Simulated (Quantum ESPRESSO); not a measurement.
# BiO under changes of volume

One of the cells (21.630 Å³/atom); the others are scaled copies at fixed shape and fractional positions:

```
CELL_PARAMETERS angstrom
1.99990 1.15464 3.12233
-1.99990 1.15464 3.12233
0.00000 -2.30928 3.12233
ATOMIC_POSITIONS crystal
Bi 0.00727 0.00727 0.00727
O 0.26773 0.26773 0.26773
```

The cell comes from a database or a generator and needn't be the stable form of this composition.

* Program: Quantum ESPRESSO 7.5
* Functional: LDA
* Potentials or basis: PseudoDojo 0.4.1 SR LDA standard
* Cutoff: 1143 eV
* Density cutoff: 4572 eV
* k mesh: 8 × 8 × 8
* Occupations: fermi-dirac, width 0.05 eV
* Spin: no spin polarisation

```csv
volume (Å³/atom),energy over the lowest point (meV/atom),pressure (GPa)
20.332,0.00,0.3
20.765,1.76,-1.6
21.197,8.41,-3.3
21.630,19.40,-4.8
22.063,?,?
22.495,52.59,-7.4
22.928,73.97,-8.4
```

Question: What does the run at 22.063 Å³/atom give?

Answer: Energy over the lowest point 34.27 meV/atom; pressure -6.2 GPa.

Worked out: A Birch-Murnaghan fit of order 3 (a polynomial in V^(-2/3)) to the other rows has its minimum at 20.40 Å³/atom with B0 = V·E''(V) = 94 GPa and B' = 4.5 at fixed shape and positions, which overstates the stiffness. It gives 34.30 meV/atom at 22.063 Å³/atom, against the run's 34.27, and -dE/dV = -6.2 GPa, against -6.2.

Energies are extrapolated to zero smearing.

Caveats: an odd number of electrons without spin polarisation forces a metal; a magnetic or distorted state may lie lower.

Timing: 7 timed runs behind this (LDA single point; inputs of 2 atoms) needed 37 to 44 s of wall time each (median 38 s), on 2 MPI ranks of Intel Xeon Platinum 8259CL (Skylake/Cascade Lake). Launch command: `OMP_NUM_THREADS=1 mpirun -n 2 pw.x -nk 2 -in pw.in > pw.out`. The hosts were shared with other jobs.
